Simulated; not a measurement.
**One structure, 3 elements: Na2Te, K2Te, Rb2Te**

Plane-wave DFT with scalar-relativistic PAW potentials, cutoff 420 eV, Γ-centred meshes chosen by cell and gap, Gaussian smearing with energies taken to zero width. Every cell was relaxed (cell and atoms) in a run of its own, within the symmetry of its start. Functional: PBE.

All members share space group Fm-3m and the same sites; only the element on one set of sites changes (Na, K, Rb). Members needn't be the stable form of their composition. Energies over the elements, where given, are against the elements' standard states in the same functional (H₂, N₂, O₂ and halogens uncorrected, Hg as a solid). The first member:

Space group Fm-3m (No. 225). a = 7.332 Å, b = 7.332 Å, c = 7.332 Å, α = 90.00°, β = 90.00°, γ = 90.00°
```json
{"atom": "Na", "site": "8c", "symmetry": "-43m", "x": "0.2500", "y": "0.7500", "z": "0.7500"}
{"atom": "Te", "site": "4a", "symmetry": "m-3m", "x": "0.0000", "y": "0.0000", "z": "0.0000"}
```

| compound | V (Å³/atom) | a (Å) | gap on mesh (eV) | energy over elements (eV/atom) |
| --- | --- | --- | --- | --- |
| Na2Te | 32.84 | 7.332 | 2.03 | -0.940 |
| Rb2Te | 53.04 | 8.602 | 1.89 | -1.010 |

Question: Predict the member with K.

Answer: V (Å³/atom) 46.47, a (Å) 8.231, gap on mesh (eV) 2.14, energy over elements (eV/atom) -1.036. Interpolating linearly in period between Na and Rb would give 42.94 Å³/atom (7.6 % too small) and a gap of 1.96 eV, with -0.975 eV/atom over the elements. Over the whole series the volume grows at each step down the group; the gap has no steady trend; binding against the elements is strongest for K.

Spin-orbit coupling is left out, which matters for the bands of heavy elements.

Timing: 7 timed runs behind this needed 2.2 to 24 s of wall time each (median 4.5 s), on 1 to 4 threads of Arm Neoverse N1 or Arm Neoverse V1 (where recorded). Launch command of the longest: `dft run input.yaml --threads 1 --pin off --max-ram 1331MiB --backend cpu --events-out ev --progress --plain --runs-dir out`. Some hosts were shared with other jobs. The program was a development build.
